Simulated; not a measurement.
Crystal: CrTe2.

```xyz
3
Lattice="3.8633 0.0000 0.0000 -1.9316 3.3457 0.0000 0.0000 0.0000 6.1996" Properties=species:S:1:pos:R:3 pbc="T T T"
Te    1.9316    1.1152    4.6365
Te    0.0000    2.2305    1.5631
Cr    0.0000    0.0000    3.0998
```

The cell is a database's computed one.

Base run:

```yaml
Program: an electronic-structure code
Functional: PBEsol
Potentials_or_basis: all-electron LAPW, scalar-relativistic
Cutoff: 238 eV (chosen from the basis error)
Basis_error_allowed: 0.002 eV/atom
k_mesh: 8 × 8 × 5
Occupations: fermi-dirac, width 0.05 eV
Spin: collinear spin, ferromagnetic start
Starting_moments: "[0.0, 0.0, 3.0] μB"
```

Its results: pressure -3.8 GPa; net moment 2.52 μB per cell; site moments Te -0.17; Cr +2.81 μB; largest force 0.237 eV/Å.

Q: The run is repeated on the same cell with these changes: functional from PBEsol to r2SCAN. What comes out?

A: Pressure 0.0 GPa; net moment 2.57 μB per cell; site moments Te -0.25; Cr +3.07 μB; largest force 0.052 eV/Å.

Caveats: a cell with one magnetic atom can't hold antiferromagnetic order, which such compounds often take; this functional lacks dispersion, which binds the layers, so the pressure and a relaxed spacing across them are unreliable (some runs).

Wall times with 3 atoms in the input: PBEsol band structure, 25 s; r2SCAN band structure, 39 s. They ran on 4 threads of Arm Neoverse V1. Launch command: `dft run input.yaml --threads 4 --pin off --max-ram 12288MiB --backend cpu --events-out ev --progress --plain --runs-dir out`. This isn't a like-for-like benchmark. The hosts were shared, so the times are rough. The program was a development build.
